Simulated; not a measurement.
## Debugging a calculation of Ti₂O

Someone meant to compute Ti₂O with PBE, plane waves and PAW and wrote this input.

```yaml
crystal:
  lattice:
    - [2.9193980238, 0.0, 0.0]
    - [-1.4596990119, 2.5282728524, 0.0]
    - [0.0, 0.0, 4.713]
  atoms:
    - { symbol: Ti, position: [0.6666666667, 0.3333333333, 0.27874] }
    - { symbol: Ti, position: [0.3333333333, 0.6666666667, 0.72126] }
    - { symbol: O, position: [0.0, 0.0, 0.0] }
basis:
  ecutwfc: 420
kpoints:
  mp_grid: { grid: [1, 1, 1] }
hamiltonian:
  xc: pbe
scf:
  occupations: { method: gaussian, width: 0.1 }
output:
  forces: true
  stress: true
  eigenvalues: true
```

Command:

```bash
dft run input.yaml --threads 1 --pin off --max-ram 2560MiB --backend cpu --events-out ev --progress --plain --runs-dir out
```

The program printed (HF is the Harris–Foulkes energy, dr2 the density residual in eV):

```text
Pseudopotential: Ti, paw, valence charge 12, recommended cutoff 420 eV (normal)
Pseudopotential: O, paw, valence charge 6, recommended cutoff 420 eV (normal)
Crystal: 3 atoms, lattice volume = 34.787 Å³
Basis set: ecut = 420 eV, 687 PW (Γ), exchange–correlation on 40×40×64 points (8 copies of the dense FFT grid, shifted against one another)
Bands: 19, of which v1, the nominal top of the filled ones, is band 15 counted from 1 (14 counted from 0)
Symmetry: 12 space group operations
Space group: P-3m1 (ITA 164), of the structure as read, at distance tolerance 3.3e-5 Å
k-points: 1
Initial density: superposition of atomic densities, corrected by the library's trained network
SCF iter   1: HF=-5564.273935 eV  Δρ=1.15e-1  dr2=3.10e0
SCF iter   2: HF=-5563.719015 eV  Δρ=5.34e-2  dr2=8.05e-1
SCF iter   3: HF=-5563.690117 eV  Δρ=6.21e-2  dr2=6.30e-1
SCF iter   4: HF=-5563.613947 eV  Δρ=1.55e-2  dr2=5.01e-2
   ...
SCF iter   7: HF=-5563.616679 eV  Δρ=5.05e-4  dr2=4.01e-5
SCF iter   8: HF=-5563.616674 eV  Δρ=1.14e-4  dr2=2.32e-6
SCF iter   9: F=-5563.616673 eV  HF=-5563.616674 eV  Δρ=1.85e-5  dr2=5.75e-8
SCF 1 converged in 9 iterations: F = -5563.616673 eV  dr2 = 5.75e-8
SCF converged after 9 iterations
Free energy (F): -5563.616673 eV
E sigma→0 (E₀):  -5563.541592 eV
Entropy (-TS):   -0.150163 eV (-50.054 meV/atom)
Fermi energy:    16.701779 eV
--- Forces (eV/Å), atoms counted from 1 ---
  atom   1  Ti    -0.00000000     0.00000000    -1.33388627
  atom   2  Ti     0.00000000     0.00000000     1.33388627
  atom   3  O     -0.00000000     0.00000000     0.00000000
--- Stress (GPa, compression-positive) ---
       85.408306      -0.000000       0.000000
        0.000000      85.408306       0.000000
        0.000000      -0.000000      52.687128
  P = ⅓ Tr σ = 74.5012 GPa (745.012 kbar)
```

Problem. The run converged, but its numbers aren't those of the intended crystal and state. Why?

Solution. The fault is one k-point for a metal. One point can't sample a Fermi surface. The cure is a converged mesh.

Fix:

```diff
 kpoints:
-  mp_grid: { grid: [1, 1, 1] }
+  mp_grid: { grid: [18, 18, 10] }
```

Result of the mended run: a pressure of 11.89 GPa, a largest force of 1.108 eV/Å, no gap. The faulty run's energy lay 2.01 eV per atom higher.

The mended run took 20 s on 1 thread of Intel(R) Xeon(R) Processor @ 2.70GHz, with other jobs on the host, peak memory 0.47 GiB.